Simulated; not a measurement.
**Cd on a Zn site in ZnO**

Level of theory: PBEsol, no spin polarisation, scalar-relativistic; plane waves to 420 eV (PAW set soft_2), k-mesh 2×2×2 shifted by half a step.

The relaxed host crystal (Kohn–Sham gap 0.70 eV):

```xyz
4
Lattice="3.2305 0.0000 0.0000 -1.6153 2.7977 0.0000 0.0000 0.0000 5.2139" Properties=species:S:1:pos:R:3 pbc="T T T"
Zn    1.6153    0.9326    2.6103
Zn    0.0000    1.8651    0.0033
O     1.6153    0.9326    4.5866
O     0.0000    1.8651    1.9796
```

Supercell of 36 atoms, rows of the matrix [[1,2,1],[-2,-1,1],[1,-1,1]] times the cell vectors; Cd on a Zn site at (0.667, 0.333, 0.501) in fractions of the cell above. Atoms are relaxed at the host's cell.

Distances from the Cd atom (Å), by shell of the perfect crystal:

```csv
shell,perfect crystal,"relaxed, charge 0"
4 O,1.97,2.15
12 Zn,3.22 (3.21 to 3.23),3.25
1 O,3.24,3.23
```

| charge | gap of the cell on the mesh (eV) | carriers |
| --- | --- | --- |
| 0 | 1.89 | none in the bands |

On this mesh the host's own supercell has a gap of 1.98 eV.

Formation energy of the neutral defect: 1.16 eV, taking atoms from and to the elements' standard states (no corrections for gases), so it belongs to those chemical potentials alone.

Relaxed cell at charge 0:

```
ZnO Cd_Zn charge 0
1.0
     0.0000    5.5954    5.2139
    -4.8458   -2.7977    5.2139
     4.8458   -2.7977    5.2139
Cd Zn O
1 17 18
Direct
  0.2782 0.6115 0.6115
  0.6139 0.6113 0.2759
  0.2779 0.2759 0.9473
  0.2779 0.9473 0.2759
  0.6139 0.2759 0.6113
  0.9426 0.6113 0.9473
  0.9448 0.2781 0.2781
  0.6110 0.9443 0.9443
  0.9426 0.9473 0.6113
  0.2210 0.5543 0.2167
  0.5600 0.5551 0.8933
  0.2210 0.2167 0.5543
  0.2217 0.8933 0.8933
  0.5562 0.2223 0.2223
  0.8834 0.5543 0.5543
  0.8889 0.2223 0.8895
  0.5600 0.8933 0.5551
  0.8889 0.8895 0.2223
  0.4161 0.7495 0.7495
  0.7362 0.7389 0.4028
  0.4055 0.4028 0.0695
  0.4055 0.0695 0.4028
  0.7362 0.4028 0.7389
  0.0694 0.7389 0.0695
  0.0716 0.4049 0.4049
  0.7380 0.0713 0.0713
  0.0694 0.0695 0.7389
  0.3535 0.6868 0.3251
  0.6837 0.6834 0.0170
  0.3535 0.3251 0.6868
  0.3500 0.0170 0.0170
  0.6825 0.3489 0.3489
  0.9918 0.6868 0.6868
  0.0156 0.3489 0.0159
  0.6837 0.0170 0.6834
  0.0156 0.0159 0.3489
```

Caveats: semilocal functionals make gaps too small, which shifts levels too; small supercell, so energies and levels can be off by tenths of an eV; the atoms kept the symmetry of the start, so a distorted state could lie lower.

Run times: 4 of the runs behind this (inputs of 4 to 36 atoms) took 1.8 to 33 s of wall time each, on 8 threads of Arm Neoverse V1. Among them: PBEsol cell relaxation (4 atoms), 3.8 s; PBEsol single point (36 atoms), 5.2 s; PBEsol relaxation (36 atoms), 33 s. Launch command: `dft run input.yaml --threads 8 --pin off --max-ram 16384MiB --backend cpu --events-out ev --progress --plain --runs-dir out`. This isn't a like-for-like benchmark. The machines were shared with other jobs. The program was a development build.
